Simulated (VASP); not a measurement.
# Find the fault: MoS₂, vacuum levels of a slab or layer

MoS₂, sheet, 3 atoms in the cell. r2SCAN; PAW potentials S, Mo_sv (PBE set).

The run ends normally, but its results are wrong: energy higher by 674.1 meV/atom; face levels off by up to 3.298 eV; gap on the mesh 0.140 in place of 1.684 eV.

The input:

INCAR:
```
ALGO = Normal ; AMIN = 0.01
DIPOL = 0.5 0.5 0.5 ; EDIFF = 1E-6
ENCUT = 340 ; IDIPOL = 3
ISMEAR = 0 ; KPAR = 4
LASPH = True ; LCHARG = False
LDIPOL = True ; LMIXTAU = True
LREAL = False ; LVACPOTAV = True
LVHAR = True ; LWAVE = False
METAGGA = R2SCAN ; NELM = 120
PREC = Accurate ; SIGMA = 0.05
```

KPOINTS:
```
Automatic mesh
0
Gamma
  12 12 1
  0 0 0
```

POSCAR:
```
MoS2
1.0
    3.1847536490      0.0000000000      0.0000000000
    1.5923768246      2.7580775649      0.0000000000
    0.0000000000      0.0000000000      5.6046588619
S Mo
2 1
Direct
    0.0000000000      0.0000000000      0.2230287393
    0.0000000000      0.0000000000      0.7769712607
    0.6666666667      0.6666666667      0.5000104659
```

Commands:
```
cat potpaw_PBE.64/S/POTCAR potpaw_PBE.64/Mo_sv/POTCAR > POTCAR
mpirun -np 4 vasp_std > vasp.out
```

## Answer

Cause: vacuum far too thin.

Vacuum (Å): 2.5 becomes 15.

Changes that mend it:
```
(POSCAR)
-    0.0000000000      0.0000000000      5.6046588619
+    0.0000000000      0.0000000000     18.1046588619
-    0.0000000000      0.0000000000      0.2230287393
-    0.0000000000      0.0000000000      0.7769712607
-    0.6666666667      0.6666666667      0.5000104659
+    0.0000000000      0.0000000000      0.4142580127
+    0.0000000000      0.0000000000      0.5857419873
+    0.6666666667      0.6666666667      0.5000032399
```

The working inputs serve as the yardstick here. Their own meshes and cutoffs needn't be converged.

Time and hardware: 3 timed runs behind this took 28 s to 80 min of wall time each, on 4 MPI ranks of AMD EPYC 7R43 (Zen 3). Of these: r2SCAN relaxation, 80 min. The hosts were shared with other jobs.
